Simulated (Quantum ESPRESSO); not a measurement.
## SiTe2: zone-centre phonons under several settings

```
CELL_PARAMETERS angstrom
3.80047 0.00000 0.00000
-1.90024 3.29130 0.00000
0.00000 0.00000 7.07909
ATOMIC_POSITIONS crystal
Te 0.66667 0.33333 0.22659
Te 0.33333 0.66667 0.77341
Si 0.00000 0.00000 0.00000
```

The cell comes from a database or a generator and needn't be the stable form of this composition.

All runs used Quantum ESPRESSO 7.5; k mesh 8 × 8 × 4; relaxed cell; no spin polarisation.

| level | potentials | cutoff (eV) | occupations | volume (Å³/atom) | lowest optical mode without the field (cm⁻¹) | highest optical mode without the field (cm⁻¹) |
| --- | --- | --- | --- | --- | --- | --- |
| PBEsol | GBRV 1.5 PBEsol | 612 | cold, width 0.2 eV | 27.14 | 87 | 302 |
| PBE | SSSP 1.3 efficiency PBE | 748 | cold, width 0.136 eV | ? | ? | ? |

Question: What stands in the row left open?

Answer: Volume 31.08 Å³/atom; lowest optical mode without the field 90 cm⁻¹; highest optical mode without the field 280 cm⁻¹.

Caveats: the layers were relaxed without a dispersion term, so their spacing and the soft interlayer modes are unreliable; this functional lacks dispersion, which binds the layers, so the pressure and a relaxed spacing across them are unreliable; the mesh is thin for the phonons of a metal (some runs).

For the row left open. Caveat: the layers were relaxed without a dispersion term, so their spacing and the soft interlayer modes are unreliable; this functional lacks dispersion, which binds the layers, so the pressure and a relaxed spacing across them are unreliable.

Wall-clock times: PBEsol phonon run, 12 min; PBE phonon run, 19 min. They ran on one thread of Intel Xeon Platinum 8488C (Sapphire Rapids). The times give a sense of scale, and aren't a controlled comparison. The hosts were shared with other jobs, which can slow a run.
